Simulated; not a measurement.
N2 on the (010) surface of SnS, space group Cmcm (No. 63) (top face towards +c; held atoms: 1, 2, 3, 4, 5, 6, 7, 8, 9, 10, 11, 12, 13, 14, 15, 16), one molecule per 65.9 Å². Starting structure (flat, lowest atom N over a bridge S-Sn site; the molecule's atoms stand last):

```xyz
34
Lattice="8.1098 0.0000 0.0000 0.0000 8.1228 0.0000 0.0000 0.0000 26.5505" Properties=species:S:1:pos:R:3 pbc="T T T"
Sn    6.0823    1.0153    8.0000
Sn    6.0823    5.0767    8.0000
Sn    2.0274    1.0153    8.0000
Sn    2.0274    5.0767    8.0000
S     4.0549    3.0460    8.2798
S     4.0549    7.1074    8.2798
S     0.0000    3.0460    8.2798
S     0.0000    7.1074    8.2798
S     6.0823    1.0153   10.5980
S     6.0823    5.0767   10.5980
S     2.0274    1.0153   10.5980
S     2.0274    5.0767   10.5980
Sn    4.0549    3.0460   10.8779
Sn    4.0549    7.1074   10.8779
Sn    0.0000    3.0460   10.8779
Sn    0.0000    7.1074   10.8779
Sn    0.0000    1.0153   13.6888
Sn    0.0000    5.0767   13.6888
Sn    4.0549    1.0153   13.6888
Sn    4.0549    5.0767   13.6888
S     6.0823    3.0460   14.0006
S     6.0823    7.1074   14.0006
S     2.0274    3.0460   14.0006
S     2.0274    7.1074   14.0006
S     0.0000    1.0153   16.2758
S     0.0000    5.0767   16.2758
S     4.0549    1.0153   16.2758
S     4.0549    5.0767   16.2758
Sn    6.0823    3.0460   16.5825
Sn    6.0823    7.1074   16.5825
Sn    2.0274    3.0460   16.5825
Sn    2.0274    7.1074   16.5825
N     7.0961    6.0921   18.7625
N     6.7797    5.0386   18.7625
```

Computed with an electronic-structure code, DFT PBE+D3(BJ), scalar-relativistic, plane waves, PAW. Plane waves to 420 eV, a k mesh through Γ of 2×2×1 on the computed 34-atom cell and Gaussian smearing (0.05 eV); no spin polarisation. A dipole correction removes the field between periodic images along c.

E_ads is per molecule, from the clean relaxed slab and the free relaxed molecule; negative means bound; no zero-point or thermal terms, forces under 0.04 eV/Å, and the free molecule is spin-polarised where open-shell. Heights count from the highest slab atom.

(1) How strongly does it adsorb?

(2) Does the molecule survive, and how close does it come to the surface?

(3) How does the dipole along +c change?

Each end is the local minimum that its start leads to.

## Answers

(1) -0.13 eV.

(2) It stays whole. Its lowest atom lies 3.07 Å over the highest slab atom; shortest contacts N–S 3.46 Å.

(3) The dipole changes by -0.006 e·Å a cell.

The reference crystal is a form of SnS, which isn't its usual structure.

Wall times, where recorded: PBE+D3(BJ) single point (3 runs, 2 to 34 atoms), 1.6 to 18 s each on 4 threads; PBE+D3(BJ) cell relaxation (4 atoms), 61 s on one thread; PBE+D3(BJ) relaxation (4 runs, 2 to 34 atoms), 28 s to 5.9 min each on 1 to 4 threads. They ran on Arm Neoverse V1 or Intel Xeon 6975P-C (Granite Rapids), where recorded. Launch command of the longest: `dft run input.yaml --threads 4 --pin off --max-ram 10240MiB --backend cpu --events-out ev --progress --plain --runs-dir out`. The times give a sense of scale, and aren't a controlled comparison. Some hosts were shared with other jobs. The program was a development build.
